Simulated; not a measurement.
Set up this calculation, as the native input.

```
Task                : single point
Functional          : PBE
Potentials or basis : built-in PAW
Cutoff              : 420 eV (not typed: the program's choice for these potentials)
k mesh              : 7 × 7 × 7
Occupations         : fermi-dirac, width 0.05 eV
Spin                : collinear spin, ferromagnetic start
Starting moments    : [0.0, 0.0, 0.0, 0.0, 1.0, 1.0] μB
```

Ta2Ni:

```xyz
6
Lattice="-3.1080 3.1080 2.4360 3.1080 -3.1080 2.4360 3.1080 3.1080 -2.4360" Properties=species:S:1:pos:R:3 pbc="T T T"
Ta    0.9884    2.1233    0.0001
Ta   -1.0433    2.1744    2.4199
Ta    2.1391    0.9960    2.4822
Ta    4.1206    0.9748    0.0528
Ni   -0.0255    0.0139    1.2077
Ni    0.0135   -0.0167    3.6546
```

The cell isn't the ideal one: atoms moved at random, drawn with an rms of 0.05 Å.

The input as run:

input.yaml

```yaml
crystal:
  lattice:
    - [-3.108, 3.108, 2.436]
    - [3.108, -3.108, 2.436]
    - [3.108, 3.108, -2.436]
  atoms:
    - { symbol: Ta, position: [0.341595, 0.159017, 0.50058] }
    - { symbol: Ta, position: [0.846501, 0.328859, 0.181972] }
    - { symbol: Ta, position: [0.669721, 0.853617, 0.504352] }
    - { symbol: Ta, position: [0.167655, 0.673727, 0.819722] }
    - { symbol: Ni, position: [0.250125, 0.24378, -0.001857], spin: 1.0 }
    - { symbol: Ni, position: [0.747423, 0.752285, -0.000526], spin: 1.0 }
hamiltonian:
  xc: pbe
  pseudopotentials: { kind: paw }
magnetization:
  spin_polarized: true
kpoints:
  mp_grid: { grid: [7, 7, 7] }
scf:
  occupations: { method: fermi_dirac, width: 0.05 }
output:
  forces: true
  stress: true
  eigenvalues: true
  write_density: true
  write_potential: true
  elf: true
  volumetric_format: npy
```

Potentials or basis: built-in PAW.

The run is started by

```bash
$ dft run input.yaml --threads 2 --pin off --max-ram 5120MiB --backend cpu --events-out ev --progress --plain --runs-dir out
```

Results of the run:

```yaml
Pressure: 1.2 GPa
Largest_force: 0.823 eV/Å
Band_gap_on_the_k_mesh: none (metal or under the smearing width)
Net_moment: 0.00 μB per cell
Absolute_moment: 0.00 μB per cell
```

Caveat: the starting moments weren't kept.

It took 2.6 min on 2 threads of Arm Neoverse V2, with other jobs on the host, peak memory 1.3 GiB.
